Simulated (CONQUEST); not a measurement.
Crystal: SiC (Moissanite 3C).

```
Si C
1.0
     3.08157    0.00000    0.00000
     0.00000    3.08157    0.00000
     0.00000    0.00000    4.35800
Si C
2 2
Cartesian
  0.0000 0.0000 0.0000
  1.5408 1.5408 2.1790
  0.0000 1.5408 1.0895
  1.5408 0.0000 3.2685
```

Base run:

```yaml
Program: CONQUEST 1.3
Functional: PBE
Potentials_or_basis: PseudoDojo NC PBE, SZP, grid cutoff 120 Ha
k_mesh: 9 × 9 × 6
Occupations: fermi-dirac, width 0.05 eV
Spin: no spin polarisation
```

Its results: band gap on the k mesh 1.47 eV; pressure 12.4 GPa.

Problem. The run is repeated on the same cell with these changes: potentials or basis from PseudoDojo NC PBE, SZP, grid cutoff 120 Ha to PseudoDojo NC PBE, DZ, grid cutoff 120 Ha. What comes out?

Solution. Band gap on the k mesh 1.65 eV; pressure 20.2 GPa.

Caveats: the atomic basis is small; an odd mesh through Γ misses points on the zone boundary, where band edges often lie; the basis of atomic orbitals isn't converged, which shifts pressures, moduli and gaps; the run breaks the cell's symmetry a little; so large a pressure means that the cell lies far from this level's equilibrium, or that cutoff or potentials fall short (some runs).

Of two timed runs behind this (PBE single point), the shorter took 20 s of wall time and the longer 26 s, on one thread of AMD EPYC 9R45 (Zen 5). Launch command of the longer: `OMP_NUM_THREADS=1 Conquest`. The hosts were shared, so the times are rough.
